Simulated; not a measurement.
# WO₃: what a change does to the field gradients

Base: a Materials Project structure (computed, not necessarily an observed phase) whose atoms were relaxed with PBE, the cell held.

```yaml
crystal:
  lattice:
    - [5.23658, 0.00000, 0.00000]
    - [0.00000, 5.23658, 0.00000]
    - [0.00000, 0.00000, 7.89916]
  atoms:
    - { symbol: W, position: [0.00000, 0.50000, 0.21609] }
    - { symbol: W, position: [0.00000, 0.50000, 0.71609] }
    - { symbol: W, position: [0.50000, 0.00000, 0.28391] }
    - { symbol: W, position: [0.50000, 0.00000, 0.78391] }
    - { symbol: O, position: [0.29825, 0.29825, 0.75000] }
    - { symbol: O, position: [0.79825, 0.79825, 0.25000] }
    - { symbol: O, position: [0.29825, 0.70175, 0.25000] }
    - { symbol: O, position: [0.20175, 0.20175, 0.25000] }
    - { symbol: O, position: [0.79825, 0.20175, 0.75000] }
    - { symbol: O, position: [0.70175, 0.70175, 0.75000] }
    - { symbol: O, position: [0.20175, 0.79825, 0.75000] }
    - { symbol: O, position: [0.70175, 0.29825, 0.25000] }
    - { symbol: O, position: [0.00000, 0.50000, 0.99378] }
    - { symbol: O, position: [0.50000, 0.00000, 0.50622] }
    - { symbol: O, position: [0.00000, 0.50000, 0.49378] }
    - { symbol: O, position: [0.50000, 0.00000, 0.00622] }
```

Atom numbers follow the list; atoms alike are taken as one site, whose name carries the number of the first.

Level of theory: DFT, PBE, plane waves and PAW (field gradients read without the response of the frozen cores, which leaves them typically 4 to 6 % off), scalar-relativistic, 420 eV cutoff, Γ-centred 4×4×3 k-points, Fermi–Dirac smearing 0.02 eV.

**Question.** Variant: z stretched by 4 %, ions at fixed fractional positions. What happens to the gradients (10²¹ V/m²)?

**Answer.** 

```json
{"site": "W", "atoms": "1, 2, 3, 4", "V_zz base": "17.27", "η base": "0.00", "V_zz variant": "31.1", "η variant": "0.00"}
{"site": "O5", "atoms": "5, 6, 7, 8, 9, …", "V_zz base": "4.74", "η base": "0.47", "V_zz variant": "4.75", "η variant": "0.31"}
{"site": "O13", "atoms": "13, 14, 15, 16", "V_zz base": "1.83", "η base": "0.00", "V_zz variant": "3.41", "η variant": "0.00"}
```

The largest change of V_zz is on W, from 17.27 to 31.1. In per cent, |V_zz| changes by +80 on W, 0 to +86 on O (all sites that start above 0.5). Where |V_zz| stays above 0.1, η moves most on O5, from 0.47 to 0.31.

Without spin–orbit coupling the gradients at and beside W can be off by some per cent, at some sites by more.
For the variant: At this changed cell the PBE pressure is -5 GPa. The atoms aren't relaxed in the changed cell (largest force 2.2 eV/Å).

Of two timed runs behind this (inputs of 16 atoms), the shorter needed 8.9 s of wall time and the longer 20 s, on one thread of AMD EPYC 9R14 (Zen 4). Launch command: `dft run input.yaml --threads 1 --pin off --max-ram 3072MiB --backend cpu --events-out ev --progress --plain --runs-dir out`. The hosts were shared, and the program was a development build.
